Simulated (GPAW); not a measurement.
The system is NbRu.

```
Ru Nb
1.0
     3.00000    0.00000    0.00000
     0.00000    3.00000    0.00000
     0.00000    0.00000    3.38000
Ru Nb
1 1
Direct
  0.50000 0.50000 0.50000
  0.00000 0.00000 0.00000
```

```yaml
Program: GPAW 26.7.0
Task: relaxation of cell and atoms
Functional: PBEsol
Potentials_or_basis: PAW data sets generated in the run's folder for this functional
Cutoff: 600 eV
Basis: pw
k_mesh: 8 × 8 × 7
Occupations: fermi-dirac, width 0.05 eV
Spin: no spin polarisation
```

At the start: pressure 3.3 GPa; volume 15.21 Å³/atom.

Problem. Where does the relaxation end?

Solution. Over 5 steps the energy falls by 2.2 meV/atom and the volume is 15.41 Å³/atom (+1.3 %); space group P4/mmm (No. 123, to 0.05 Å).

The path:
```tsv
step	energy change (eV)	largest force (eV/Å)	pressure (GPa)	volume (Å³)
1	0.0000	0.0000	3.33	30.42
2	-0.0033	0.0000	1.54	30.63
3	-0.0043	0.0000	-0.01	30.81
4	-0.0044	0.0000	-0.04	30.82
5	-0.0044	0.0000	-0.06	30.82
```

Final structure:
```cif
data_structure
_symmetry_space_group_name_H-M 'P 1'
_symmetry_Int_Tables_number 1
_cell_length_a 3.0091
_cell_length_b 3.0091
_cell_length_c 3.4035
_cell_angle_alpha 90.000
_cell_angle_beta 90.000
_cell_angle_gamma 90.000
_cell_volume 30.82
loop_
_atom_site_label
_atom_site_type_symbol
_atom_site_fract_x
_atom_site_fract_y
_atom_site_fract_z
_atom_site_occupancy
Ru1 Ru 0.50000 0.50000 0.50000 1
Nb1 Nb 0.00000 0.00000 0.00000 1
```

Caveat: the real-space grid changes only in steps as the cell moves.

Time and hardware: the PBEsol cell relaxation behind this (2 atoms in its input) took 1.9 min of wall time on one thread of Arm Neoverse V2. The host was shared with other jobs.
